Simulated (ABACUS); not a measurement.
## ZrSiO4 (Zircon) under changes of volume

One of the cells (10.880 Å³/atom); the others are scaled copies at fixed shape and fractional positions:

```
CELL_PARAMETERS angstrom
-3.30350 3.30350 2.99100
3.30350 -3.30350 2.99100
3.30350 3.30350 -2.99100
ATOMIC_POSITIONS crystal
Zr 0.00000 0.00000 0.00000
Zr 0.75000 0.25000 0.50000
Si 0.50000 0.50000 0.00000
Si 0.25000 0.75000 0.50000
O 0.67970 0.49580 0.81610
O 0.24580 0.92970 0.31610
O 0.67970 0.86360 0.18390
O 0.61360 0.92970 0.68390
O 0.07030 0.38640 0.31610
O 0.50420 0.32030 0.18390
O 0.07030 0.75420 0.68390
O 0.13640 0.32030 0.81610
```

```yaml
Program: ABACUS 3.10.1
Functional: PBE
Potentials_or_basis: PseudoDojo NC SR 0.4.1 PBE standard
Cutoff: 1143 eV
Density_cutoff: 4572 eV
Basis: plane waves
k_mesh: 6 × 6 × 6
Occupations: fermi-dirac, width 0.05 eV
Spin: no spin polarisation
```

```csv
volume (Å³/atom),energy over the lowest point (meV/atom),pressure (GPa),gap on the mesh (eV),largest force (eV/Å)
10.228,63.70,23.6,5.07,0.881
10.445,36.06,17.1,4.96,0.666
10.663,16.75,11.3,4.85,0.465
10.880,4.97,6.0,4.75,0.278
11.098,0.00,1.3,4.64,0.105
11.316,?,?,?,?
11.533,7.89,-6.9,4.44,0.224
```

Task: What does the run at 11.316 Å³/atom give?

Result: Energy over the lowest point 1.17 meV/atom; pressure -3.0 GPa; gap on the mesh 4.54 eV; largest force 0.075 eV/Å.

Worked out: A Birch-Murnaghan fit of order 3 (a polynomial in V^(-2/3)) to the other rows has its minimum at 11.16 Å³/atom with B0 = V·E''(V) = 225 GPa and B' = 4.3 at fixed shape and positions, which overstates the stiffness. It gives 1.18 meV/atom at 11.316 Å³/atom, against the run's 1.17, and -dE/dV = -3.0 GPa, against -3.0. A straight line through the other rows of the gap, of slope -5.25 eV per unit of ln V, gives 4.54 eV, against the run's 4.54.

Energies are extrapolated to zero smearing.

Caveats: there are fewer bands than atomic start orbitals, so a level may be missed at k points of high symmetry.

A mesh can miss the band edges. Spin-orbit coupling on Zr is left out.

Timing: 7 timed runs behind this (PBE equation of state; inputs of 12 atoms) took 73 to 84 s of wall time each (median 76 s), on 4 MPI ranks of Intel Xeon 6975P-C (Granite Rapids). Launch command: `OMP_NUM_THREADS=1 mpirun -np 4 abacus > log`. The hosts were shared with other jobs.
